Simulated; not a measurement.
Input and command of a plane-wave DFT calculation:

```yaml
crystal:
  lattice:
    - [0.0, 2.6387170489, 2.6387170489]
    - [2.6387170489, 0.0, 2.6387170489]
    - [2.6387170489, 2.6387170489, 0.0]
  atoms:
    - { symbol: Li, position: [0.0, 0.0, 0.0] }
    - { symbol: Cl, position: [0.5, 0.5, 0.5] }
basis:
  ecutwfc: 500
kpoints:
  mp_grid: { grid: [8, 8, 8] }
hamiltonian:
  xc: r2scan
scf:
  occupations: { method: gaussian, width: 0.02 }
output:
  forces: true
  stress: true
  eigenvalues: true
```

```bash
dft run input.yaml --threads 1 --pin off --max-ram 2560MiB --backend cpu --events-out ev --progress --plain --runs-dir out
```

Processor: Intel(R) Xeon(R) Processor @ 2.50GHz (Skylake/Cascade Lake), 1 thread, on a host shared with other jobs.

Question: How long does it run, and how much memory does it take?

Answer: About 6 s on 1 thread of Intel(R) Xeon(R) Processor @ 2.50GHz (Skylake/Cascade Lake), on a shared host, peak memory 0.41 GiB. It solves 9 bands at 29 k points (the mesh reduced by the symmetry that the task leaves, which can be less than the crystal's) with about 941 plane waves, in 6 SCF iterations.
